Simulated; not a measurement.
GdB2 (P6/mmm): couplings from the magnetic force theorem

```
CELL_PARAMETERS angstrom
3.31500 0.00000 0.00000
-1.65750 2.87087 0.00000
0.00000 0.00000 3.93600
ATOMIC_POSITIONS crystal
Gd 0.00000 0.00000 0.00000
B 0.33333 0.66667 0.50000
B 0.66667 0.33333 0.50000
```

The geometry is a structure as deposited in COD, held fixed and not relaxed.

Functional, mesh and filling: LDA, 12×12×8 k mesh, Fermi–Dirac smearing of 0.03 eV. PAW means the program on its default frozen-core files. Site moments are integrated in spheres about the atoms. Start moments (μB): Gd1 6.9.

Site moments (μB): Gd1 6.94, B2 -0.01, B3 -0.01. Cell moment 7.16 μB.

Couplings come from the force theorem (directions of the magnetic atoms constrained, all else relaxed) on a 12×12×8 mesh, with E = −Σ J e_i·e_j over ordered pairs of unit vectors, so positive J favours parallel moments.

```tsv
pair	count	J PAW (meV)
Gd1–Gd at 3.31 Å	6	-0.76
Gd1–Gd at 3.94 Å	2	+0.13
Gd1–Gd at 5.15 Å	12	+0.06
Gd1–Gd at 5.74 Å	6	+0.06
Gd1–Gd at 6.63 Å	6	-0.17
Gd1–Gd at 6.96 Å	12	+0.39
Gd1–Gd at 7.71 Å	12	+0.10
Gd1–Gd at 7.87 Å	2	+0.01
```

The program reports that this state isn't the lowest of its own couplings. The gain of the softest rotation is smaller than what its band sum leaves out of a whole turn, though, so more bands could change its sign.

The couplings come from one mesh, and their convergence in k wasn't tested.

The PAW files were made with PBE; the program remakes their cores once for the run's functional and then keeps them frozen. Without U a semilocal functional puts the f levels too near the Fermi level, which can change moments and the order of magnetic states; site and cell moments are spin moments. Spin–orbit coupling is left out although heavy atoms are present. With open f shells a run can end in a state that isn't the lowest. The magnetic state is the one that this cell and start allow. It needn't be the compound's measured order, which may need a larger cell or be absent.

Cost: the run behind this (3 atoms in its input) took 2.3 min of wall time on 2 threads of Arm Neoverse V2, with a peak memory of 1.3 GiB. The command was `dft run input.yaml --threads 2 --pin off --max-ram 6144MiB --backend cpu --events-out ev --progress --plain --runs-dir out`. The host was shared, so the time is rough. The program was a development build.
